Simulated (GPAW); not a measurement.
A run of GPAW 26.7.0 is set up as follows.

File run.py:

```python
from ase import Atoms
from ase.eos import EquationOfState
from ase.io import Trajectory
from ase.units import GPa
from gpaw import GPAW, PW, setup_paths

setup_paths.insert(0, '.')

atoms = Atoms(['Ga', 'P', 'P', 'Al'],
              cell=[[3.86549234, 0.0, 0.0],
                    [0.0, 3.86549234, 0.0],
                    [0.0, 0.0, 5.45560781]],
              scaled_positions=[[0.0, 0.0, 0.0],
                                [0.5, 0.0, 0.7496088],
                                [0.0, 0.5, 0.2503912],
                                [0.5, 0.5, 0.5]],
              pbc=True)

traj = Trajectory('eos.traj', 'w')
volumes, energies = [], []
for x in [0.94, 0.96, 0.98, 1.0, 1.02, 1.04, 1.06]:
    a = atoms.copy()
    a.set_cell(atoms.cell * x**(1 / 3), scale_atoms=True)
    calc = GPAW(mode=PW(600),
                xc='PBEsol',
                kpts={'size': (7, 7, 5), 'gamma': True},
                occupations={'name': 'fermi-dirac', 'width': 0.05},
                nbands=18,
                convergence={'density': 1e-05, 'energy': 1e-05},
                maxiter=150,
                txt=f'eos-{x:.2f}.txt')
    a.calc = calc
    energies.append(a.get_potential_energy(force_consistent=True))
    volumes.append(a.get_volume())
    p = -a.get_stress()[:3].mean() / GPa
    calc.write(f'eos-{x:.2f}.gpw')
    traj.write(a)
    print(f'{x:.2f} {volumes[-1]:10.4f} A^3 {energies[-1]:14.6f} eV {p:9.3f} GPa', flush=True)

v0, e0, B = EquationOfState(volumes, energies, eos='birchmurnaghan').fit()
print(f'V0 = {v0:.4f} A^3, E0 = {e0:.6f} eV, B0 = {B / GPa:.2f} GPa')
```

Potentials or basis: PAW data sets generated in the run's folder for this functional, pw.

The run is started by

```sh
$ gpaw-setup -f PBEsol Al Ga P
$ OMP_NUM_THREADS=1 python run.py
```

Question: Estimate the pressure derivative of the bulk modulus.

Answer: 4.3.

Question: What does it give for the equilibrium volume?

Answer: 20.56 Å³/atom.

Question: Predict the bulk modulus at fixed shape and positions.

Answer: 87 GPa.

Energy against volume, from the lowest point:
```csv
volume (Å³/atom),energy (meV/atom)
19.157,28.97
19.564,13.80
19.972,4.34
20.379,0.00
20.787,0.27
21.195,4.68
21.602,12.81
```

Caveat: the data sets keep Ga 3d, Li 1s and Be 1s frozen, and some such compounds lay over 1.5 % in volume off other programs; the cell was scaled at fixed shape and fractional positions, which overstates the stiffness of a crystal with free parameters, most of all of layers and chains.

Time and hardware: the PBEsol equation of state behind this (4 atoms in its input) took 2.5 min on one thread of Arm Neoverse V2. The host was shared, so the time is rough.
